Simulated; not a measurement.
# HgTe (P3_221): energy and pressure against volume

The task here is to estimate one member of a computed series from the others.

Method: DFT PBE, scalar-relativistic, plane waves, PAW.

The runs add the D3(BJ) dispersion term to the functional named.

## The system as given

Symmetry: P3_221, No. 154, trigonal system. Conventional cell: a = 4.521 Å, b = 4.521 Å, c = 10.254 Å, α = 90.00°, β = 90.00°, γ = 120.00°. Hg (site symmetry 2) has 4 Te at 2.75 to 3.13 Å as nearest neighbours. Te (site symmetry 2) is surrounded by 4 Hg at 2.75 to 3.13 Å.

Structure file:

```
Hg Te
1.0
     4.52101    0.00000    0.00000
    -2.26051    3.91531    0.00000
     0.00000    0.00000   10.25390
Hg Te
3 3
Direct
  0.65174 0.65174 0.00000
  0.34826 0.00000 0.66667
  0.00000 0.34826 0.33333
  0.54405 0.54405 0.50000
  0.45595 0.00000 0.16667
  0.00000 0.45595 0.83333
```

An earlier run at PBE left this cell at 30.251 Å³/atom and 0.00 GPa (8×8×4 mesh).

Set-up of the first run:

Input file input.yaml:

```yaml
crystal:
  lattice:
    - [4.4599087029, 0.0, 0.0]
    - [-2.2299543514, 3.8623942353, 0.0]
    - [0.0, 0.0, 10.1153171158]
  atoms:
    - { symbol: Hg, position: [0.6517441292, 0.6517441292, 0.0] }
    - { symbol: Hg, position: [0.3482558708, 0.0, 0.6666666667] }
    - { symbol: Hg, position: [0.0, 0.3482558708, 0.3333333333] }
    - { symbol: Te, position: [0.5440524826, 0.5440524826, 0.5] }
    - { symbol: Te, position: [0.4559475174, 0.0, 0.1666666667] }
    - { symbol: Te, position: [0.0, 0.4559475174, 0.8333333333] }
basis:
  ecutwfc: 420
  ecutrho_ratio: 4
kpoints:
  mp_grid: { grid: [8, 8, 4] }
hamiltonian:
  xc: pbe
  dispersion: d3bj
scf:
  occupations: { method: gaussian, width: 0.05 }
output:
  forces: true
  stress: true
  eigenvalues: true
relax:
  f_tol: 0.01
  max_steps: 40
  cell: { stress_tol: 0.1, fix: [volume] }
```

Started as:

```console
> dft run input.yaml --threads 4 --pin off --max-ram 10240MiB --backend cpu --events-out ev --progress --plain --runs-dir out
```

Among the steps run: Volume × 0.96; Volume × 1.04; Volume × 0.92; Volume × 0.88; Volume × 0.84; Volume × 0.8.

One of the session's tables, all rows but one given; the rest of the session is left out.

| volume (Å³/atom) | energy above the lowest (meV/atom) | pressure (GPa) | gap on the mesh (eV) |
| --- | --- | --- | --- |
| 24.201 | 129.7 | 9.9 | 0.00 |
| 25.411 | 72.7 | 5.4 | 0.00 |
| 26.621 | 46.2 | 3.2 | 0.00 |
| 27.831 | 20.7 | 2.9 | 0.09 |
| 29.041 | ? | ? | ? |
| 30.251 | 0.0 | 0.0 | 0.43 |
| 31.461 | 3.9 | -1.0 | 0.41 |

**Question.** Estimate the row for volume (Å³/atom) = 29.041.

Worked estimate for «energy above the lowest (meV/atom)». A straight line through the neighbours (27.831, 20.7) and (30.251, 0.0) gives 20.7 + (0.0 − 20.7) × (29.041 − 27.831) / (30.251 − 27.831) = 10.3; a parabola fitted to 4 rows on both sides gives 5.5.

As computed: energy above the lowest (meV/atom): 4.8; pressure (GPa): 1.3; gap on the mesh (eV): 0.32. In «energy above the lowest (meV/atom)» the line misses by +5.5 and the parabola by +0.7.

Caveats from the session: Other structures may be lower in enthalpy at these pressures.

Wall time of the runs with 6 atoms in the input, where recorded: PBE+D3(BJ) fixed-volume relaxation (6 runs), 12 to 33 s each; PBE+D3(BJ) cell relaxation, 38 s. They ran on 4 threads of Intel Xeon Platinum 8559C (Emerald Rapids). Each time covers all that its run computed. The hosts were shared with other jobs. The program was a development build.
